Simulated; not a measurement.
Input and command of a calculation (plane waves; scalar-relativistic PAW potentials unless the input names others):

```yaml
crystal:
  lattice:
    - [-2.4022855272, 2.4022855272, 5.6444694283]
    - [2.4022855272, -2.4022855272, 5.6444694283]
    - [2.4022855272, 2.4022855272, -5.6444694283]
  atoms:
    - { symbol: Hg, position: [0.1145012984, 0.1145012984, 0.0] }
    - { symbol: Hg, position: [0.8854987016, 0.8854987016, 0.0] }
    - { symbol: Br, position: [0.3416162135, 0.3416162135, 0.0] }
    - { symbol: Br, position: [0.6583837865, 0.6583837865, 0.0] }
kpoints:
  mp_grid: { grid: [8, 8, 8] }
hamiltonian:
  xc: r2scan
scf:
  occupations: { method: gaussian, width: 0.02 }
  mixing: { algorithm: msr1, beta: 0.05, ndim: 4 }
output:
  forces: true
  eigenvalues: true
  stress: true
```

```bash
dft run input.yaml --threads 1 --pin off --max-ram 2560MiB --backend cpu --events-out ev --progress --plain --runs-dir out
```

Abridged log:
```
Pseudopotentials: kind: paw
Pseudopotential: Hg, paw, valence charge 20, recommended cutoff 500 eV (meta_gga)
Pseudopotential: Br, paw, valence charge 7, recommended cutoff 500 eV (meta_gga)
Functional definition: r2SCAN
Crystal: 4 atoms, lattice volume = 130.296 Å³
Basis set: ecut = 500 eV, 3317 PW (Γ), exchange–correlation on 200×200×200 points (64 copies of the dense FFT grid, shifted against one another)
Bands: 33, of which v1, the nominal top of the filled ones, is band 27 counted from 1 (26 counted from 0)
Symmetry: 16 space group operations
Space group: I4/mmm (ITA 139), of the structure as read, at distance tolerance 5.1e-5 Å
k-points: 59 of 512
Initial density: superposition of atomic densities (neutral atoms: chi_scale 0, normalization atom), corrected by the library's trained network
Initial wavefunctions: pseudopotential atomic-orbital guess
Functional: x = r2scan, c = r2scan; τ floored in thin density (d = 2e-4 eV/Å³)
SCF iter   1: F=—  HF=-33243.418954 eV  |F-HF|=—  |Δ(HF+E_count)|=         —  Δρ=6.11e-3  dr2=3.71e-2  dr2_τ=3.90e-2  ethr=1.77e-3  ⟨swp⟩=7.5  Hψ=8861  notcnv=0  defer=4
SCF iter   2: F=—  HF=-33243.428956 eV  |F-HF|=—  |Δ(HF+E_count)|=   1.00e-2  Δρ=5.63e-3  dr2=2.97e-2  dr2_τ=2.72e-3  ethr=6.87e-5  ⟨swp⟩=2.1  Hψ=3666  notcnv=0  defer=98
SCF iter   3: F=—  HF=-33243.425095 eV  |F-HF|=—  |Δ(HF+E_count)|=   3.86e-3  Δρ=2.98e-3  dr2=9.78e-3  dr2_τ=2.00e-3  ethr=5.51e-5  ⟨swp⟩=3.7  Hψ=3139  notcnv=0  defer=39
automatic band count: iteration 3 solves 32 bands in place of 33: the levels show a gap, and the empty bands left out lie too high to hold charge; the band table lists the bands solved (type scf.n_extra_bands for more)
SCF iter   4: F=—  HF=-33243.425054 eV  |F-HF|=—  |Δ(HF+E_count)|=   4.16e-5  Δρ=1.37e-3  dr2=3.76e-3  dr2_τ=1.89e-4  ethr=1.81e-5  ⟨swp⟩=2.0  Hψ=3049  notcnv=0  defer=39
SCF iter   5: F=—  HF=-33243.424686 eV  |F-HF|=—  |Δ(HF+E_count)|=   3.67e-4  Δρ=5.50e-4  dr2=6.56e-4  dr2_τ=5.79e-5  ethr=6.97e-6  ⟨swp⟩=2.0  Hψ=2381  notcnv=0  defer=39
SCF iter   6: F=—  HF=-33243.424594 eV  |F-HF|=—  |Δ(HF+E_count)|=   9.21e-5  Δρ=1.98e-4  dr2=3.80e-5  dr2_τ=7.25e-6  ethr=1.21e-6  ⟨swp⟩=2.3  Hψ=2938  notcnv=0  defer=39
SCF iter   7: F=—  HF=-33243.424516 eV  |F-HF|=—  |Δ(HF+E_count)|=   7.78e-5  Δρ=4.56e-5  dr2=3.12e-6  dr2_τ=3.60e-7  ethr=7.03e-8  ⟨swp⟩=2.0  Hψ=2883  notcnv=0  defer=39
SCF iter   8: F=—  HF=-33243.424518 eV  |F-HF|=—  |Δ(HF+E_count)|=   2.06e-6  Δρ=1.30e-5  dr2=1.98e-7  dr2_τ=2.60e-8  ethr=5.78e-9  ⟨swp⟩=2.2  Hψ=2897  notcnv=0  defer=39
SCF iter   9: F=-33243.424519 eV  HF=-33243.424519 eV  |F-HF|=1.20e-8  |Δ(HF+E_count)|=   1.67e-7  Δρ=5.91e-6  dr2=4.01e-8  dr2_τ=1.04e-8  ethr=1.85e-10  ⟨swp⟩=9.0  Hψ=8936  notcnv=0
SCF 1 converged in 9 iterations: F = -33243.424519 eV  dr2 = 4.01e-8
SCF converged after 9 iterations
Free energy (F): -33243.424519 eV
Harris-Foulkes:  -33243.424519 eV  (|F-HF|=1.20e-8)
Internal energy: -33243.424519 eV  (E = F + TS)
E sigma→0 (E₀):  -33243.424519 eV
Fermi energy:    5.844413 eV
--- Forces (eV/Å), atoms counted from 1 ---
  atom   1  Hg     0.00000000     0.00000000     0.00002759
  atom   2  Hg     0.00000000     0.00000000    -0.00002759
  atom   3  Br     0.00000000     0.00000000     0.00088070
  atom   4  Br     0.00000000     0.00000000    -0.00088070
--- Stress (GPa, compression-positive) ---
       -0.389883       0.000000       0.000000
        0.000000      -0.389883       0.000000
        0.000000       0.000000      -0.391938
  P = ⅓ Tr σ = -0.3906 GPa (-3.906 kbar)
```

Apart from outputs, empty bands and the relaxation, which only the reference makes, the input differs from a reference run on usual settings in scf.mixing.algorithm: not typed → "msr1"; scf.mixing.beta: not typed → 0.05; scf.mixing.ndim: not typed → 4; basis.ecutwfc: 500 → not typed. The reference, at the same geometry, ended its own course with pressure -0.39 GPa, largest force 0.001 eV/Å, gap on the mesh 2.69 eV. This run converged in 9 SCF iterations with an energy at zero smearing within 0.01 meV/atom of the reference's, pressure -0.39 GPa, largest force 0.001 eV/Å, gap on the mesh 2.69 eV.

Time: 15 s on 1 thread of Intel(R) Xeon(R) 6975P-C (Granite Rapids), with other jobs on the host, peak memory 1.2 GiB.